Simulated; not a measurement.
# GeS: what symmetry allows forces and stress to be

```
Ge S
1.0
     1.75762   -5.29752    0.00000
     1.97878    5.37488    0.00000
     0.00000    0.00000    3.78564
Ge S
2 2
Direct
  0.85070 0.12592 0.25000
  0.13585 0.84219 0.75000
  0.66595 0.35978 0.25000
  0.34750 0.67211 0.75000
```

These are results of DFT PBE, scalar-relativistic, plane waves, PAW, not measurements.

Cutoff 420 eV; k points 10×10×10 on the computed 4-atom cell (Γ-centred); Gaussian smearing, width 0.02 eV; no spin polarisation.

This distorted cell has space group Pm, with 2 operations.

Task: Without a calculation: in which directions can each atom feel a force?

Result: A force must be left unchanged by every operation that keeps its atom in place, so it lies in the space that those operations leave fixed. Atoms that the group maps onto each other feel forces of one size.
```tsv
atom	site symmetry	operations at the site	equivalent to atom	allowed force (Cartesian)
Ge1	m	2	1	in the plane normal to (0.00, 0.00, 1.00)
Ge2	m	2	2	in the plane normal to (0.00, 0.00, 1.00)
S3	m	2	3	in the plane normal to (0.00, 0.00, 1.00)
S4	m	2	4	in the plane normal to (0.00, 0.00, 1.00)
```

That leaves 8 independent force components of 12, tied by 2 conditions that the forces sum to zero, so 6 remain. A relaxation in this cell that keeps the symmetry moves the atoms in these directions alone.

Task: And the stress tensor?

Result: It must be invariant under the point group, which leaves 4 independent components: yz, xz vanish.

Task: Do the computed values obey this?

Result: Yes. Forces (eV/Å):
```
Ge1 -0.024 -1.392  0.000
Ge2 -0.101  5.049  0.000
S3  -0.171  1.453  0.000
S4   0.296 -5.111  0.000
```

Stress (GPa, compression positive, xx yy zz yz xz xy): 9.21 29.51 8.03 0.00 0.00 -1.43. The program imposes the same operations on density, forces and stress, so this confirms the analysis and is no independent test of the calculation.

The cell holds layers, and where no dispersion correction was added their binding is poorly described.

This form isn't the usual stable structure of the compound.

Cost: the PBE single point behind this (4 atoms in its input) needed 58 s of wall time on one thread (processor not recorded). The program was a development build.
